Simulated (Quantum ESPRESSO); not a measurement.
CaF2 (Fluorite): relaxation of cell and atoms with PBEsol

CaF2 (Fluorite):

```xyz
3
Lattice="0.0000 2.7310 2.7310 2.7310 0.0000 2.7310 2.7310 2.7310 0.0000" Properties=species:S:1:pos:R:3 pbc="T T T"
Ca    0.0000    0.0000    0.0000
F     4.0965    4.0965    4.0965
F     1.3655    1.3655    1.3655
```

```
Program             : Quantum ESPRESSO 7.5
Task                : relaxation of cell and atoms
Functional          : PBEsol
Potentials or basis : SSSP 1.3 efficiency PBE
Cutoff              : 857 eV
Density cutoff      : 6884 eV
k mesh              : 8 × 8 × 8
Occupations         : fermi-dirac, width 0.05 eV
Spin                : no spin polarisation
Target pressure     : 2 GPa
Mixing beta         : 0.5
Most SCF iterations : 120
SCF threshold       : 6e-10 Ry
Most ionic steps    : 40
Forc conv thr       : 0.0004 Ry/bohr
Etot conv thr       : 1e-05 Ry
Ion dynamics        : bfgs
Cell dynamics       : bfgs
Press conv thr      : 0.3 kbar
```

```yaml
Relaxed_volume: 13.01 Å³/atom
Relaxed_cell: a = 3.807 Å, b = 3.807 Å, c = 3.807 Å, α = 60.00°, β = 60.00°, γ = 60.00°
Space_group_after_relaxing_to_0.05_Å: Fm-3m (No. 225)
Energy_change_on_relaxing_the_enthalpy_is_what_falls: +0.2 meV/atom
Ionic_steps: 4
Pressure_after_relaxing: 2.0 GPa
Band_gap_on_the_k_mesh: 7.31 eV, indirect (least direct gap 7.57 eV)
```

The path:
```csv
step,energy change (eV),largest force (eV/Å),pressure (GPa),volume (Å³)
1,0.0000,0.0000,-1.73,40.74
2,-0.0046,0.0000,-0.17,39.97
3,0.0016,0.0000,2.18,38.94
4,0.0006,0.0000,1.99,39.02
```

Final structure:
```xyz
3
Lattice="0.0000 2.6921 2.6921 2.6921 0.0000 2.6921 2.6921 2.6921 0.0000" Properties=species:S:1:pos:R:3 pbc="T T T"
Ca    0.0000    0.0000    0.0000
F     4.0382    4.0382    4.0382
F     1.3461    1.3461    1.3461
```

Levels at points of the mesh, in eV from the valence-band top:
```csv
k point,band 8,band 9,band 10,band 11,band 12,band 13,band 14,band 15,band 16,band 17
"(0.00, 0.00, 0.00)",-2.29,-2.29,-0.27,-0.27,-0.27,7.31,9.30,9.30,11.60,11.60
"(0.00, 0.00, -0.50)",-1.65,-1.37,-1.32,-0.88,-0.88,9.55,9.55,9.99,10.73,11.29
"(0.00, -0.50, -0.50)",-1.73,-1.73,-0.40,-0.40,0.00,8.14,9.73,10.33,11.18,11.18
```

It took 120 s on 1 thread of Arm Neoverse V1, on a shared host, peak memory 0.25 GiB.

Caveat: the potentials were made for another functional, which shifts forces and pressure. A k mesh can miss the band edges.
